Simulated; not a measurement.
Crystal: MnBr2.

```
Br Mn
1.0
     3.82000    0.00000    0.00000
    -1.91000    3.30822    0.00000
     0.00000    0.00000    6.19000
Br Mn
2 1
Cartesian
  1.9100 1.1027 4.6425
  0.0000 2.2055 1.5475
  0.0000 0.0000 0.0000
```

Base run:

```yaml
Program: an electronic-structure code
Functional: PBE0
Potentials_or_basis: built-in PAW
Cutoff: "420 eV (not typed: the program's choice for these potentials)"
k_mesh: 6 × 6 × 4
Occupations: fermi-dirac, width 0.05 eV
Spin: collinear spin, ferromagnetic start
Starting_moments: "[0.0, 0.0, 4.0] μB"
```

Its results: band gap on the k mesh 4.66 eV, indirect (least direct gap 4.79 eV); pressure 1.2 GPa; net moment 5.00 μB per cell; site moments Br +0.08; Mn +4.57 μB; largest force 0.234 eV/Å.

The run is repeated on the same cell with these changes: functional from PBE0 to HSE06. What comes out?

Band gap on the k mesh 3.91 eV, indirect (least direct gap 4.04 eV); pressure 1.2 GPa; net moment 5.00 μB per cell; site moments Br +0.08; Mn +4.57 μB; largest force 0.239 eV/Å.

Caveats: the magnetic or orbital state may not be the lowest; the cell's inner coordinates are idealised or old, which leaves forces on the atoms; this functional lacks dispersion, which binds the layers, so the pressure and a relaxed spacing across them are unreliable; the PAW data sets come from PBE, with cores solved anew for the run's functional, which leaves a small shift of forces and pressure; the thresholds are loose for stress.

Wall times with 3 atoms in the input: PBE0 band structure, 86 s; HSE06 band structure, 1.8 min. They ran on one NVIDIA H100 GPU, with 2 threads of AMD EPYC 7R13 (Zen 3). The times give a sense of scale, and aren't a controlled comparison. The hosts were shared with other jobs. The program was a development build.
